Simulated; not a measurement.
# MnIr under changes of volume

One of the cells (12.885 Å³/atom); the others are scaled copies at fixed shape and fractional positions:

```
Ir Mn
1.0
     1.32460    0.76476    4.23986
    -1.32460    0.76476    4.23986
     0.00000   -1.52951    4.23986
Ir Mn
1 1
Direct
  0.00000 0.00000 0.00000
  0.50000 0.50000 0.50000
```

The cell comes from a database or a generator and needn't be the stable form of this composition.

- Program: an electronic-structure code
- Functional: PBEsol
- Potentials or basis: all-electron LAPW, scalar-relativistic
- Cutoff: 300 eV (chosen from the basis error)
- Basis error allowed: 0.001 eV/atom
- k mesh: 12 × 12 × 12
- Occupations: fermi-dirac, width 0.05 eV
- Spin: collinear spin, ferromagnetic start
- Starting moments: [0.6, 4.0] μB

```tsv
volume (Å³/atom)	energy over the lowest point (meV/atom)	pressure (GPa)	moment (μB per cell)
12.112	12.89	10.5	0.66
12.369	1.19	3.9	0.92
12.627	0.00	-2.3	1.07
12.885	8.24	-7.7	1.20
13.143	?	?	?
13.400	48.39	-16.6	1.47
13.658	77.85	-19.9	1.63
```

Task: What does the run at 13.143 Å³/atom give?

Result: Energy over the lowest point 24.70 meV/atom; pressure -12.5 GPa; moment 1.33 μB per cell.

Worked out: A Birch-Murnaghan fit of order 3 (a polynomial in V^(-2/3)) to the other rows has its minimum at 12.52 Å³/atom with B0 = V·E''(V) = 300 GPa and B' = 5.9 at fixed shape and positions, which overstates the stiffness. It gives 24.83 meV/atom at 13.143 Å³/atom, against the run's 24.70, and -dE/dV = -12.5 GPa, against -12.5. A parabola through the other rows of the moment, of slope 0.536 μB per Å³/atom there, gives 1.37 μB, against the run's 1.33.

Energies are extrapolated to zero smearing.

Caveats: the moment fell far below its start of 4 μB, so a state of higher moment may lie lower in energy (some runs).

The runs don't all hold the same shells in valence.

Timing: 7 timed runs behind this (PBEsol single point; inputs of 2 atoms) needed 1.7 to 2.2 min of wall time each (median 1.8 min), on 2 threads of Arm Neoverse V1. Launch command: `dft run input.yaml --threads 2 --pin off --max-ram 6144MiB --backend cpu --events-out ev --progress --plain --runs-dir out`. The hosts were shared with other jobs. The program was a development build.
